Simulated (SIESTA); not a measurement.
**LuBi2ClO4 under changes of volume**

One of the cells (16.181 Å³/atom); the others are scaled copies at fixed shape and fractional positions:

```
Bi Lu Cl O
1.0
     3.82320    0.00000    0.00000
     0.00000    3.82320    0.00000
     0.00000    0.00000    8.85600
Bi Lu Cl O
2 1 1 4
Cartesian
  1.9116 1.9116 2.4859
  1.9116 1.9116 6.3701
  0.0000 0.0000 0.0000
  0.0000 0.0000 4.4280
  0.0000 1.9116 1.3461
  1.9116 0.0000 1.3461
  0.0000 1.9116 7.5099
  1.9116 0.0000 7.5099
```

```yaml
Program: SIESTA 5.4.2
Functional: PBEsol
Potentials_or_basis: PseudoDojo 0.4 standard (PBEsol files)
Basis: DZP (energy shift 0.003 Ry; two zetas on semicore shells)
Grid_cutoff: 800 Ry
Energy_shift: 0.003 Ry
k_mesh: 5 × 5 × 2
Occupations: fermi-dirac, width 0.05 eV
Spin: no spin polarisation
```

```csv
volume (Å³/atom),energy over the lowest point (meV/atom),pressure (GPa),gap on the mesh (eV),largest force (eV/Å)
15.210,39.60,11.4,1.34,1.953
15.534,20.36,7.8,1.31,1.510
15.857,?,?,?,?
16.181,1.26,1.9,1.21,0.742
16.504,0.00,-0.6,1.16,0.414
16.828,3.64,-2.9,1.12,0.356
17.152,11.63,-4.9,1.07,0.306
```

Q: What does the run at 15.857 Å³/atom give?

A: Energy over the lowest point 7.81 meV/atom; pressure 4.7 GPa; gap on the mesh 1.26 eV; largest force 1.105 eV/Å.

Worked out: A Birch-Murnaghan fit of order 3 (a polynomial in V^(-2/3)) to the other rows has its minimum at 16.42 Å³/atom with B0 = V·E''(V) = 125 GPa and B' = 4.3 at fixed shape and positions, which overstates the stiffness. It gives 7.84 meV/atom at 15.857 Å³/atom, against the run's 7.81, and -dE/dV = 4.7 GPa, against 4.7. A parabola through the other rows of the gap, of slope -2.2 eV per unit of ln V there, gives 1.26 eV, against the run's 1.26.

Energies are extrapolated to zero smearing.

Caveats: spin-orbit coupling is left out, which as a rule narrows the gap of such compounds by several tenths of an eV; an odd mesh through Γ misses points on the zone boundary, where band edges often lie; the basis of atomic orbitals isn't converged, which shifts pressures, moduli and gaps; forces of over 1 eV/Å show positions far from the minimum, so gaps and moduli don't describe the material at rest (some runs).

Timing: 7 timed runs behind this (PBEsol single point; inputs of 8 atoms) took 3 to 3.5 min of wall time each (median 3.4 min), on one thread of Arm Neoverse V2. Launch command of the longest: `siesta LuBi2ClO4.fdf > LuBi2ClO4.out 2>&1`. The hosts were shared with other jobs.
